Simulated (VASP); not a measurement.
ZnSb:

```
Zn Sb
1.0
     6.21800    0.00000    0.00000
     0.00000    7.74100    0.00000
     0.00000    0.00000    8.11500
Zn Sb
8 8
Direct
  0.45390 0.11150 0.86730
  0.04610 0.88850 0.36730
  0.95390 0.38850 0.13270
  0.54610 0.61150 0.63270
  0.54610 0.88850 0.13270
  0.95390 0.11150 0.63270
  0.04610 0.61150 0.86730
  0.45390 0.38850 0.36730
  0.14200 0.08410 0.10830
  0.35800 0.91590 0.60830
  0.64200 0.41590 0.89170
  0.85800 0.58410 0.39170
  0.85800 0.91590 0.89170
  0.64200 0.08410 0.39170
  0.35800 0.58410 0.10830
  0.14200 0.41590 0.60830
```

| Property | Result |
| --- | --- |
| Program | VASP 6.6.1 |
| Task | relaxation of cell and atoms |
| Functional | PBEsol |
| Potentials or basis | VASP PAW PBE potentials, release 64 (Zn, Sb) |
| Cutoff | 600 eV |
| k mesh | 6 × 6 × 4 |
| Occupations | gaussian, width 0.03 eV |
| Spin | no spin polarisation |

At the start: pressure -1.2 GPa; volume 24.41 Å³/atom.

How do energy, volume and symmetry change on relaxing?

Over 14 steps the energy falls by 7.2 meV/atom and the volume is 23.82 Å³/atom (-2.4 %); space group Pbca (No. 61, to 0.05 Å).

The path:
| step | energy change (eV) | largest force (eV/Å) | pressure (GPa) | volume (Å³) |
| --- | --- | --- | --- | --- |
| 1 | 0.0000 | 0.2202 | -1.20 | 390.60 |
| 2 | -0.0639 | 0.1740 | 0.23 | 380.39 |
| 3 | -0.0646 | 0.1722 | 0.40 | 379.27 |
| 4 | -0.0859 | 0.1151 | 0.18 | 379.84 |
| 5 | -0.0897 | 0.0900 | 0.03 | 380.23 |
| 6 | -0.0963 | 0.0795 | -0.06 | 380.69 |
| 7 | -0.1058 | 0.0707 | -0.18 | 381.81 |
| 8 | -0.1111 | 0.0397 | 0.03 | 380.79 |
| 9 | -0.1123 | 0.0468 | 0.21 | 379.92 |
| 10 | -0.1143 | 0.0459 | 0.06 | 380.82 |
| 11 | -0.1145 | 0.0468 | 0.04 | 381.02 |
| 12 | -0.1155 | 0.0109 | -0.05 | 381.49 |
| 13 | -0.1155 | 0.0106 | -0.04 | 381.49 |
| 14 | -0.1156 | 0.0098 | -0.02 | 381.15 |

Final structure:
```
CELL_PARAMETERS angstrom
6.15935 0.00000 0.00000
0.00000 7.67106 0.00000
0.00000 0.00000 8.06679
ATOMIC_POSITIONS crystal
Zn 0.45893 0.10542 0.87336
Zn 0.04107 0.89458 0.37336
Zn 0.95893 0.39458 0.12664
Zn 0.54107 0.60542 0.62664
Zn 0.54107 0.89458 0.12664
Zn 0.95893 0.10542 0.62664
Zn 0.04107 0.60542 0.87336
Zn 0.45893 0.39458 0.37336
Sb 0.14298 0.08440 0.11047
Sb 0.35702 0.91560 0.61047
Sb 0.64298 0.41560 0.88953
Sb 0.85702 0.58440 0.38953
Sb 0.85702 0.91560 0.88953
Sb 0.64298 0.08440 0.38953
Sb 0.35702 0.58440 0.11047
Sb 0.14298 0.41560 0.61047
```

Caveat: the PAW data sets were made with another functional, which shifts forces and pressure a little.

Run time: the PBEsol cell relaxation behind this (16 atoms in its input) took 49 min (wall time) on 4 MPI ranks of AMD EPYC 9R45 (Zen 5). Launch command: `mpirun -np 4 vasp_std > vasp.out`. The host was shared with other jobs.
